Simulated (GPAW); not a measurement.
Crystal: Fe.

```xyz
1
Lattice="-1.4430 1.4430 1.4430 1.4430 -1.4430 1.4430 1.4430 1.4430 -1.4430" Properties=species:S:1:pos:R:3 pbc="T T T"
Fe    0.0000    0.0000    0.0000
```

- Program: GPAW 26.7.0
- Task: relaxation of cell and atoms
- Functional: PBEsol
- Dispersion: D3(BJ)+ATM
- Potentials or basis: PAW data sets generated in the run's folder for this functional
- Cutoff: 600 eV
- Basis: pw
- k mesh: 13 × 13 × 13
- Occupations: fermi-dirac, width 0.05 eV
- Spin: collinear spin, ferromagnetic start
- Starting moments: [3.0] μB

At the start: pressure -19.4 GPa; volume 12.02 Å³/atom.

How do energy, volume and symmetry change on relaxing?

Over 4 steps the energy falls by 87.8 meV/atom and the volume is 10.76 Å³/atom (-10.5 %); space group Im-3m (No. 229, to 0.05 Å); moment 2.05 μB per cell.

Step by step:
```tsv
step	energy change (eV)	largest force (eV/Å)	pressure (GPa)	volume (Å³)
1	0.0000	0.0000	-19.37	12.02
2	-0.0697	0.0000	-10.46	11.29
3	-0.0861	0.0000	3.54	10.59
4	-0.0878	0.0000	-0.23	10.76
```

Final structure:
```cif
data_structure
_symmetry_space_group_name_H-M 'P 1'
_symmetry_Int_Tables_number 1
_cell_length_a 2.4086
_cell_length_b 2.4086
_cell_length_c 2.4086
_cell_angle_alpha 109.471
_cell_angle_beta 109.471
_cell_angle_gamma 109.471
_cell_volume 10.76
loop_
_atom_site_label
_atom_site_type_symbol
_atom_site_fract_x
_atom_site_fract_y
_atom_site_fract_z
_atom_site_occupancy
Fe1 Fe 0.00000 0.00000 0.00000 1
```

Caveat: each step starts from the last one's moments, so a moment once lost doesn't come back; the real-space grid changes only in steps as the cell moves; pairwise dispersion overbinds metals, which lowers pressure and volume.

The GPAW run behind this took 64 s of wall time on one thread of Arm Neoverse V2. The host was shared with other jobs.
